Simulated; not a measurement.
Ni: checking an input

We look at Ni: a measured crystal structure (space group Fm-3m), with 1 atom per cell. Source: COD entry 9013003; it may be a high-temperature, high-pressure or metastable form.

These are results of a development build ahead of 0.2.0, DFT, PBE, PAW, plane waves, scalar-relativistic, not measurements.

```yaml
crystal:
  lattice:
    - [0.0, 1.77405, 1.77405]
    - [1.77405, 0.0, 1.77405]
    - [1.77405, 1.77405, 0.0]
  atoms:
    - { symbol: Ni, position: [0.0, 0.0, 0.0], spin: 2.0 }
magnetization:
  spin_polarized: true
hamiltonian:
  xc: pbe
  pseudopotentials: { kind: paw }
basis:
  ecutwfc: 420
kpoints:
  mp_grid: { grid: [12, 12, 12] }
scf:
  occupations: { method: fixed }
  lower_state_search: "off"
  max_iter: 50
output:
  forces: true
  stress: true
```

With one magnetic atom in the cell its copies can only be parallel; orders in a larger cell may lie lower. Only one magnetic start was run, with no search, so the state need not be the lowest.

Command:
```sh
dft run input.yaml --threads 2 --pin off --max-ram 5120MiB --backend cpu --events-out ev --progress --plain --runs-dir out
```

Machine: 2 threads of Arm Neoverse V1, with other jobs on the host.

Does the program run this input?

No, it refuses it: inconsistent input (scf.occupations.method, magnetization): a σ = 0 step fill (method: fixed, or a smearing width below the step floor) with no hard lock on the total moment puts the same N_el/2 bands in each spin channel, which gives a total moment of zero, but the starting moments sum to +2.0000 μB; make the starting moments (crystal.atoms[].spin / magnetization.per_species / magnetization.initial_magnetization) sum to zero, or set magnetization.spin_locking.lock_magnetization: hard with an even integer magnetization.initial_magnetization, or use a smearing method with a finite width, such as fermi_dirac

What has to change?

The setting at fault is “fixed occupations”: with Gaussian smearing of 0.05 eV and the automatic number of bands the same cell converges in 12 iterations, spin-polarised, site moments Ni1 0.74 μB, total 0.70 μB per cell, no gap on the k-mesh. Changes that cure it: Fermi–Dirac smearing of 0.1 eV (10 iterations, free energy shifted by -26.1 meV/atom, zero-width estimate shifted by +0.2 meV/atom, pressure -4.2 GPa against -4.3).
